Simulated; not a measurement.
# CuO (Tenorite) (C2/c): further runs, part 2 of 2

## 5. Single point, PBE, 9.73 Å³/atom (volume scaled by 0.96)

Input file input.yaml:

```yaml
crystal:
  lattice:
    - [2.3101994985, -1.6881714891, 0.0]
    - [2.3101994985, 1.6881714891, 0.0]
    - [-0.8385391614, 0.0, 4.9895114286]
  atoms:
    - { symbol: Cu, position: [0.5, 0.0, 0.5] }
    - { symbol: Cu, position: [0.0, 0.5, 0.0] }
    - { symbol: O, position: [0.4184, 0.5816, 0.75] }
    - { symbol: O, position: [0.5816, 0.4184, 0.25] }
hamiltonian:
  xc: pbe
  pseudopotentials: { kind: nc, source: spms }
kpoints:
  mp_grid: { grid: [10, 10, 5] }
scf:
  occupations: { method: fermi_dirac, width: 0.05 }
output:
  forces: true
  stress: true
  eigenvalues: true
  write_density: true
  write_potential: true
  elf: true
  volumetric_format: npy
```

The run is started by

```
dft run input.yaml --threads 2 --pin off --max-ram 5120MiB --backend cpu --events-out ev --progress --plain --runs-dir out
```

Run time: 45 s. Hardware: 2 threads of Intel Xeon at 2.50GHz (Skylake/Cascade Lake), shared host; peak memory 0.61 GiB.

Results (log left out):

| Property | Result |
| --- | --- |
| Free energy | -10833.9219 eV |
| Pressure | 14.7 GPa |
| Largest force | 0.125 eV/Å |
| Band gap on the k mesh | none (metal or under the smearing width) |

Caveat: the pressure holds a Pulay correction of +0.4 GPa for the finite cutoff; the run has no spin polarisation; semilocal functionals often make such compounds metallic where correlation or magnetic order opens a gap, which also shifts bond lengths.

## 6. Single point, PBE, 9.93 Å³/atom (volume scaled by 0.98)

input.yaml: that of step 5 with these lines changed.

```diff
@@ -2,5 +2,5 @@
   lattice:
-    - [2.3101994985, -1.6881714891, 0.0]
-    - [2.3101994985, 1.6881714891, 0.0]
-    - [-0.8385391614, 0.0, 4.9895114286]
+    - [2.3261324123, -1.699814419, 0.0]
+    - [2.3261324123, 1.699814419, 0.0]
+    - [-0.8443223728, 0.0, 5.0239229397]
   atoms:
@@ -21,5 +21 @@
   eigenvalues: true
-  write_density: true
-  write_potential: true
-  elf: true
-  volumetric_format: npy
```

Potentials or basis: SPMS NC.

The run is started by

```
dft run input.yaml --threads 2 --pin off --max-ram 5120MiB --backend cpu --events-out ev --progress --plain --runs-dir out
```

Wall time 38 s (2 threads of Intel Xeon at 2.50GHz (Skylake/Cascade Lake), shared host); peak memory 0.61 GiB.

It converged, with:

| Property | Result |
| --- | --- |
| Free energy | -10833.9845 eV |
| Pressure | 10.2 GPa |
| Largest force | 0.197 eV/Å |
| Band gap on the k mesh | none (metal or under the smearing width) |

Caveat: the pressure holds a Pulay correction of +0.4 GPa for the finite cutoff; the run has no spin polarisation; semilocal functionals often make such compounds metallic where correlation or magnetic order opens a gap, which also shifts bond lengths.

## 7. Single point, PBE, 10.13 Å³/atom

input.yaml: that of step 6 with these lines changed.

```diff
@@ -2,5 +2,5 @@
   lattice:
-    - [2.3261324123, -1.699814419, 0.0]
-    - [2.3261324123, 1.699814419, 0.0]
-    - [-0.8443223728, 0.0, 5.0239229397]
+    - [2.34185, -1.7113, 0.0]
+    - [2.34185, 1.7113, 0.0]
+    - [-0.8500274268, 0.0, 5.0578693947]
   atoms:
```

The run is started by

```
dft run input.yaml --threads 2 --pin off --max-ram 5120MiB --backend cpu --events-out ev --progress --plain --runs-dir out
```

Wall time 33 s (2 threads of Intel Xeon at 2.50GHz (Skylake/Cascade Lake), shared host); peak memory 0.62 GiB.

The run converged. Its results:

```
Free energy            : -10834.0254 eV
Pressure               : 6.1 GPa
Largest force          : 0.263 eV/Å
Band gap on the k mesh : none (metal or under the smearing width)
```

Caveat: the pressure holds a Pulay correction of +0.4 GPa for the finite cutoff; the run has no spin polarisation; semilocal functionals often make such compounds metallic where correlation or magnetic order opens a gap, which also shifts bond lengths.

## 8. Single point, PBE, 10.34 Å³/atom (volume scaled by 1.02)

input.yaml: that of step 7 with these lines changed.

```diff
@@ -2,5 +2,5 @@
   lattice:
-    - [2.34185, -1.7113, 0.0]
-    - [2.34185, 1.7113, 0.0]
-    - [-0.8500274268, 0.0, 5.0578693947]
+    - [2.3573593924, -1.7226334429, 0.0]
+    - [2.3573593924, 1.7226334429, 0.0]
+    - [-0.8556569116, 0.0, 5.0913661947]
   atoms:
```

The run is started by

```
dft run input.yaml --threads 2 --pin off --max-ram 5120MiB --backend cpu --events-out ev --progress --plain --runs-dir out
```

Run time: 36 s. Hardware: 2 threads of Intel Xeon at 2.50GHz (Skylake/Cascade Lake), shared host; peak memory 0.63 GiB.

It converged, with:

- Free energy: -10834.0470 eV
- Pressure: 2.5 GPa
- Largest force: 0.323 eV/Å
- Band gap on the k mesh: none (metal or under the smearing width)

Caveat: the pressure holds a Pulay correction of +0.4 GPa for the finite cutoff; the run has no spin polarisation; semilocal functionals often make such compounds metallic where correlation or magnetic order opens a gap, which also shifts bond lengths.

## 9. Single point, PBE, 10.54 Å³/atom (volume scaled by 1.04)

input.yaml: that of step 8 with these lines changed.

```diff
@@ -2,5 +2,5 @@
   lattice:
-    - [2.3573593924, -1.7226334429, 0.0]
-    - [2.3573593924, 1.7226334429, 0.0]
-    - [-0.8556569116, 0.0, 5.0913661947]
+    - [2.3726673498, -1.7338196878, 0.0]
+    - [2.3726673498, 1.7338196878, 0.0]
+    - [-0.861213281, 0.0, 5.1244279405]
   atoms:
```

Potentials or basis: SPMS NC.

The run is started by

```
dft run input.yaml --threads 2 --pin off --max-ram 5120MiB --backend cpu --events-out ev --progress --plain --runs-dir out
```

It took 33 s on 2 threads of Intel Xeon at 2.50GHz (Skylake/Cascade Lake), shared host; peak memory 0.64 GiB.

Results (log left out):

* Free energy: -10834.0512 eV
* Pressure: -0.8 GPa
* Largest force: 0.378 eV/Å
* Band gap on the k mesh: none (metal or under the smearing width)

Caveat: the pressure holds a Pulay correction of +0.4 GPa for the finite cutoff; the run has no spin polarisation; semilocal functionals often make such compounds metallic where correlation or magnetic order opens a gap, which also shifts bond lengths.

## 10. Single point, PBE, 10.74 Å³/atom (volume scaled by 1.06)

input.yaml: that of step 9 with these lines changed.

```diff
@@ -2,5 +2,5 @@
   lattice:
-    - [2.3726673498, -1.7338196878, 0.0]
-    - [2.3726673498, 1.7338196878, 0.0]
-    - [-0.861213281, 0.0, 5.1244279405]
+    - [2.3877802882, -1.744863423, 0.0]
+    - [2.3877802882, 1.744863423, 0.0]
+    - [-0.8666988638, 0.0, 5.157068489]
   atoms:
@@ -21 +21,5 @@
   eigenvalues: true
+  write_density: true
+  write_potential: true
+  elf: true
+  volumetric_format: npy
```

The run is started by

```
dft run input.yaml --threads 2 --pin off --max-ram 5120MiB --backend cpu --events-out ev --progress --plain --runs-dir out
```

It took 54 s on 2 threads of Intel Xeon at 2.50GHz (Skylake/Cascade Lake), shared host; peak memory 0.65 GiB.

The run converged. Its results:

```yaml
Free_energy: -10834.0400 eV
Pressure: -3.7 GPa
Largest_force: 0.429 eV/Å
Band_gap_on_the_k_mesh: none (metal or under the smearing width)
```

Caveat: the pressure holds a Pulay correction of +0.4 GPa for the finite cutoff; the run has no spin polarisation; semilocal functionals often make such compounds metallic where correlation or magnetic order opens a gap, which also shifts bond lengths.

## 11. Equation of state, PBE

This step only gathers the single runs of the series.

What came out:

* Equilibrium volume: 10.49 Å³/atom
* Bulk modulus at fixed shape and positions: 163 GPa
* Pressure derivative of the bulk modulus: 4.7

Energy against volume, from the lowest point:
```
volume (Å³/atom)  energy (meV/atom)
           9.527              54.03
           9.730              32.34
           9.932              16.69
          10.135               6.45
          10.338               1.06
          10.540               0.00
          10.743               2.82
```

Caveat: the cell was scaled at fixed shape and fractional positions, which overstates the stiffness of a crystal with free parameters, most of all of layers and chains; the run has no spin polarisation.

## 12. The runs side by side

```tsv
task	level	potentials or basis	cutoff (eV)	points for each segment of the path	gap on the mesh (eV)	pressure (GPa)	largest force (eV/Å)
band structure	BPBE	built-in PAW	420	14	none	5.2	0.27
band structure	PBE	built-in PAW earlier set	930	14	none	5.7	0.26
equation of state	PBE	SPMS NC	1034	-	-	-	-
```

Alike in all rows: no spin polarisation; cell as given; k mesh 10 × 10 × 5; smearing fermi-dirac 0.05 eV.

Caveats: the run has no spin polarisation; semilocal functionals often make such compounds metallic where correlation or magnetic order opens a gap, which also shifts bond lengths (some runs); the PAW data sets come from PBE, with cores solved anew for the run's functional, which leaves a small shift of forces and pressure (some runs); the cell was scaled at fixed shape and fractional positions, which overstates the stiffness of a crystal with free parameters, most of all of layers and chains (some runs).

Absolute energies hang on the potentials; compare differences alone.
